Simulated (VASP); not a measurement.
Na2SO4:

```
Na S O
1.0
     2.78440   -4.41399    0.00000
     2.78440    4.41399    0.00000
     0.00000    0.00000    6.90124
Na S O
4 2 8
Direct
  0.18971 0.81029 0.25000
  0.81029 0.18971 0.75000
  0.50000 0.50000 0.00000
  0.50000 0.50000 0.50000
  0.85004 0.14996 0.25000
  0.14996 0.85004 0.75000
  0.24595 0.75405 0.57648
  0.75405 0.24595 0.07648
  0.75405 0.24595 0.42352
  0.24595 0.75405 0.92352
  0.16515 0.26787 0.25000
  0.83485 0.73213 0.75000
  0.73213 0.83485 0.25000
  0.26787 0.16515 0.75000
```

The cell comes from a database or a generator and needn't be the stable form of this composition.

Base run:

- Program: VASP 6.6.1
- Functional: PBE
- Potentials or basis: VASP PAW PBE potentials, release 64 (Na_pv, S, O)
- Cutoff: 520 eV
- k mesh: 5 × 5 × 3
- Occupations: fermi-dirac, width 0.02 eV
- Spin: no spin polarisation

Its results: band gap on the k mesh 5.38 eV, indirect (least direct gap 5.58 eV); pressure 5.4 GPa; largest force 0.652 eV/Å.

Task: The run is repeated on the same cell with these changes: functional from PBE to r2SCAN. What comes out?

Result: Band gap on the k mesh 6.09 eV, indirect (least direct gap 6.29 eV); pressure 0.3 GPa; largest force 0.031 eV/Å.

r2SCAN gives the wider gap, since meta-GGAs in the generalised Kohn-Sham scheme recover part of the derivative discontinuity.

Caveats: an odd mesh through Γ misses points on the zone boundary, where band edges often lie; the PAW data sets were made with another functional, which shifts forces and pressure a little (some runs).

Time and hardware: of two timed runs behind this (inputs of 14 atoms), the shorter needed 3.8 min of wall time and the longer 13 min, on one MPI rank of Intel Xeon Platinum 8488C (Sapphire Rapids). Launch command: `mpirun -np 1 vasp_std > vasp.out`. The hosts were shared with other jobs.
